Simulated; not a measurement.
**Na2S with Pb replacing Na — gradients around a point defect**

Defect: Pb replacing Na, cell charge +1, 24 atoms; a supercell of Na2S (antifluorite type, Fm-3m) built from a structure deposited in the COD, with the ions relaxed around the defect (PBE).

Space group F-43m (No. 216); a = 13.0940 Å.

| site | Wyckoff | site symmetry | x | y | z |
| --- | --- | --- | --- | --- | --- |
| Pb | 4a | -43m | 0.5000 | 0.0000 | 0.5000 |
| Na2 | 24g | 2.mm | 0.7500 | 0.9958 | 0.7500 |
| Na8 | 4b | -43m | 0.0000 | 0.5000 | 0.0000 |
| Na9 | 4d | -43m | 0.7500 | 0.7500 | 0.7500 |
| Na10 | 24f | 2.mm | 0.0000 | 0.7421 | 0.0000 |
| Na16 | 4c | -43m | 0.2500 | 0.2500 | 0.2500 |
| S17 | 16e | .3m | 0.3740 | 0.1260 | 0.3740 |
| S20 | 16e | .3m | 0.8748 | 0.8748 | 0.6252 |

One atom of each set is listed; the run and its k-mesh use a cell of 24 atoms with edges of 9.26, 9.26, 9.26 Å.

All values are calculated (DFT, PBE, plane waves and PAW, scalar-relativistic, 420 eV cutoff, Γ-centred 3×3×3 k-points, Fermi–Dirac smearing 0.01 eV, cell charge +1), not measured.

V_zz is the principal component of the electric field gradient with the largest magnitude, η = (V_xx − V_yy)/V_zz and C_Q = eQV_zz/h.

Moments used: Q(33S) = -69.40 mb; Q(23Na) = 104.0 mb. A dash for C_Q marks nuclei without such a moment.

Task: List the sites by distance from the defect with their parameters.

Result: The run is not spin-polarised.

| site | atoms alike | distance (Å) | to the next image (Å) | V_zz (10²¹ V/m²) | η | C_Q (MHz) |
| --- | --- | --- | --- | --- | --- | --- |
| Pb | 1 | 0.00 | 9.26 | 0.00 | – | – |
| S17 | 4 | 2.86 | 7.12 | 3.81 | 0.00 | -6.39 |
| Na10 | 6 | 3.38 | 7.27 | -0.48 | 0.54 | -1.21 |
| Na2 | 6 | 4.63 | 4.63 | -0.29 | 0.84 | -0.724 |
| S20 | 4 | 5.43 | 5.43 | 0.028 | 0.00 | -0.047 |
| Na9 | 1 | 5.67 | 5.67 | 0.00 | – | 0 |
| Na16 | 1 | 5.67 | 5.67 | 0.00 | – | 0 |
| Na8 | 1 | 6.55 | 6.55 | 0.00 | – | 0 |

In the pure host every site is cubic and has no gradient, so all of these come from the defect and its images; values under about 0.05 can also be noise of the relaxation.

The impurity has 4 S at 2.86 Å.

The defect repeats with the cell of 24 atoms, so it feels its images. Na2, S20, Na9, Na16 and Na8 lie about as near to a second image as to the first, so V_zz and η there (zeros too) aren't those beside a lone defect. The relaxation keeps the site symmetry -43m of the start, so the impurity can't leave its site; a start off the site could end lower. A uniform background compensates the cell's charge. Without spin–orbit coupling the gradients at and beside Pb can be off by some per cent, at some sites by more.

Timing: the run behind this (24 atoms in its input) took 85 s of wall time on one thread of Arm Neoverse V2, with a peak memory of 0.93 GiB. Launch command: `dft run input.yaml --threads 1 --pin off --max-ram 3072MiB --backend cpu --events-out ev --progress --plain --runs-dir out`. The machine was shared, and the program was a development build.
